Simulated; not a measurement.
**What moves the pressure of AgI?**

```xyz
4
Lattice="4.5800 0.0000 0.0000 0.0000 4.5800 0.0000 0.0000 0.0000 6.0000" Properties=species:S:1:pos:R:3 pbc="T T T"
Ag    0.0000    0.0000    0.0000
Ag    2.2900    2.2900    0.0000
I     2.2900    0.0000    1.8000
I     0.0000    2.2900    4.2000
```

Atom numbers follow the list: Ag1, Ag2, I3, I4.

The conventional cell has a = 4.580 Å, b = 4.580 Å, c = 6.000 Å, α = 90.00°, β = 90.00°, γ = 90.00°. Ag (atom 1) is surrounded by 4 I at 2.91 Å and 4 Ag at 3.24 Å. Around I (atom 3) lie 4 Ag at 2.91 Å.

The cell is COD entry 1509387, as deposited and not checked against the literature; nothing was relaxed.

Method: DFT, PBE, all-electron LAPW, scalar-relativistic.

The runs use a Γ-centred 5×5×4 k mesh, Fermi–Dirac smearing of 0.01 eV, basis error target 1 meV/atom, no spin polarisation.

Spin–orbit coupling is off unless a change turns it on.

In this reference run the pressure is 0.7 GPa (positive in compression). Each change below is made alone, on the same k mesh, with fractional coordinates held unless an atom is moved; x, y and z are the Cartesian axes.

Problem. Order the changes by the shift of the pressure, most negative first.
A. no relativity
B. volume scaled by 1.01
C. volume scaled by 0.98
D. volume scaled by 1.02
E. volume scaled by 0.99
F. equal xy, yz and zx engineering shear strains of -1 %

Solution. D (-0.7 GPa), B (-0.3 GPa), F (0.0 GPa), E (+0.4 GPa), C (+0.7 GPa), A (+1.9 GPa).

Cost: 7 timed runs behind this (inputs of 4 atoms) took 18 to 39 s of wall time each (median 37 s), on one thread of various Arm Neoverse and Intel Xeon processors. Launch command: `dft run input.yaml --threads 1 --pin off --max-ram 4096MiB --backend cpu --events-out ev --progress --plain --runs-dir out`. The hosts were shared with other jobs. The program was a development build.
